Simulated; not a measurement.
Settings and field gradients in Mg₂SnO₄

Cell: a computed structure from the Materials Project (it need not be an observed phase), atoms as given.

Space group Fd-3m:1 (No. 227); a = 8.6799 Å.

```csv
site,Wyckoff,site symmetry,x,y,z
Mg,16d,.-3m,0.3750,0.3750,0.6250
Sn,8a,-43m,0.7500,0.7500,0.2500
O,32e,.3m,0.6173,0.8827,0.1173
```

One atom of each set is listed; the run and its k-mesh use a cell of 14 atoms with edges of 6.14, 6.14, 6.14 Å.

Reference run. The numbers come from a DFT calculation (PBE, plane waves and PAW, scalar-relativistic, 420 eV cutoff, Γ-centred 5×5×5 k-points, Fermi–Dirac smearing 0.02 eV).

It gives V_zz (10²¹ V/m²) O 10.10 (η 0.00), Mg 0.13 (η 0.00), among others. Each of these runs changes the input as listed (caps on SCF iterations aside):

A. hamiltonian.hubbard: not typed → {sites: [{species: O, l: p, u_eff: 40.0}]}
B. scf.initial_density.chi_scale: not typed → 0.3; crystal.symmetry: not typed → {detect: false}

Question: How does each run end, and how far do the gradients move?

Answer: 

| run | O V_zz (η) | Mg V_zz (η) | largest change of a gradient tensor, all atoms | note |
| --- | --- | --- | --- | --- |
| A | 2.48 (0.00) | -0.96 (0.00) | 7.62 | converged |
| B | 10.10 (0.00) | 0.13 (0.00) | 0.00 | converged |

Run A moves them most, on O (V_zz from 10.10 to 2.48). Run A holds an enormous U, so its numbers aren't properties of the crystal.

On the reference run: Without spin–orbit coupling (the program notes it for Sn) the gradients can shift by some per cent, and by up to a factor of two, as the program warns.

Run times: 3 timed runs behind this (inputs of 14 atoms) took 5.9 to 60 s of wall time each, on one thread of Intel Xeon 6975P-C (Granite Rapids). Launch command: `dft run input.yaml --threads 1 --pin off --max-ram 2560MiB --backend cpu --events-out ev --progress --plain --runs-dir out`. The hosts were shared, so the times are rough. The program was a development build.
